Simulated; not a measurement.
All numbers below come from DFT PBE, scalar-relativistic, plane waves, PAW. All cells share a 420 eV cutoff and Γ-centred k meshes spaced about 0.3 Å⁻¹ or finer (0.25 for metals, 2π included). No spin polarisation.

These are static total energies at zero pressure.

Compare these two cells of CdS, each relaxed at this level.

A.

```
Cd S
1.0
     0.00000    2.96343    2.96343
     2.96343    0.00000    2.96343
     2.96343    2.96343    0.00000
Cd S
1 1
Direct
  0.75000 0.75000 0.75000
  0.00000 0.00000 0.00000
```

B.

```
Cd S
1.0
    -1.85964    1.85964    3.24701
     1.85964   -1.85964    3.24701
     1.85964    1.85964   -3.24701
Cd S
1 1
Direct
  0.01629 0.01629 0.00000
  0.41171 0.41171 0.00000
```

Question: Which is lower in energy, and by how much?

Answer: A is lower, by 130 meV/atom. A has the zinc blende type, space group F-43m (No. 216), 26.0 Å³/atom and a gap of 1.04 eV on its mesh; B has space group I4mm (No. 107), 22.5 Å³/atom and a gap of 0.49 eV. Counting S atoms around Cd (those within 1.25 times the shortest such distance or 1.15 times the sum of covalent radii, 1.27 where that leaves under three), A has Cd 4 and B has Cd 5. The lower one is the more open, so pressure narrows the difference. In A, Cd has 4 S at 2.57 Å; S has 4 Cd at 2.57 Å. In B, Cd has 5 S at 2.57–2.72 Å; S has 5 Cd at 2.57–2.72 Å. Both come from trial cells of a structure search. A has the structure into which a cell as deposited in COD relaxes.

Kohn–Sham gaps at this level usually fall short of measured ones. With atoms moved at random, A came back. B had no clear such test and can be a saddle point.

Time and hardware: 4 of the runs behind this (PBE cell relaxation; inputs of 2 atoms) took 3.7 to 26 s of wall time each, on one thread of AMD EPYC 9R45 (Zen 5). Launch command: `dft run input.yaml --threads 1 --pin off --max-ram 2560MiB --backend cpu --events-out ev --progress --plain --runs-dir out`. The hosts were shared with other jobs. The program was a development build.
